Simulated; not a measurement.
The calculation used an electronic-structure code, DFT r2SCAN, scalar-relativistic, plane waves, PAW. Settings: cutoff 500 eV, Γ-centred meshes no coarser than 0.19 Å⁻¹ for metals and 0.3 Å⁻¹ for insulators (2π included), Gaussian smearing.

All energies are static (0 K, no zero-point motion). Larger cells and other orderings weren't all tried, so the list isn't exhaustive. For metals, differences of a few meV/atom aren't resolved. Spin–orbit coupling is left out. No run is spin-polarised.

3 distinct structures were compared, and only named types are asked about.

Which is lower for Ta₂Se, the MoSi2 (C11b) or the fluorite structure, and by how much?

The MoSi2 (C11b) structure, by 436 meV/atom. It takes 17.5 Å³/atom against 18.9.

Timing: 6 of the runs behind this (r2SCAN cell relaxation) needed 24 s to 7.8 min of wall time each (median 2.1 min), on 1 to 2 threads of Arm Neoverse V1 or Intel Xeon Platinum 8488C (Sapphire Rapids), where recorded. Some shared hosts; development build.
